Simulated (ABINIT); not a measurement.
Crystal: Cu3N.

```
Cu N
1.0
     3.80700    0.00000    0.00000
     0.00000    3.80700    0.00000
     0.00000    0.00000    3.80700
Cu N
3 1
Cartesian
  0.0000 0.0000 1.9035
  0.0000 1.9035 0.0000
  1.9035 0.0000 0.0000
  0.0000 0.0000 0.0000
```

Base run:

- Program: ABINIT 10.8.3 (patched build)
- Functional: WC
- Potentials or basis: JTH PAW PBE v2.0
- Cutoff: 707 eV
- k mesh: 7 × 7 × 7
- Occupations: fermi-dirac, width 0.05 eV
- Spin: no spin polarisation

Its results: pressure -3.2 GPa.

**Question.** The run is repeated on the same cell with these changes: functional from WC to HCTH407. What comes out?

**Answer.** Pressure 4.7 GPa.

Caveats: the PAW data sets were made with another functional, which shifts forces and pressure a little.

Timing: of two timed runs behind this (inputs of 4 atoms), the shorter needed 1.8 min of wall time and the longer 2.2 min, on one thread of Intel Xeon 6975P-C (Granite Rapids). The hosts were shared with other jobs.
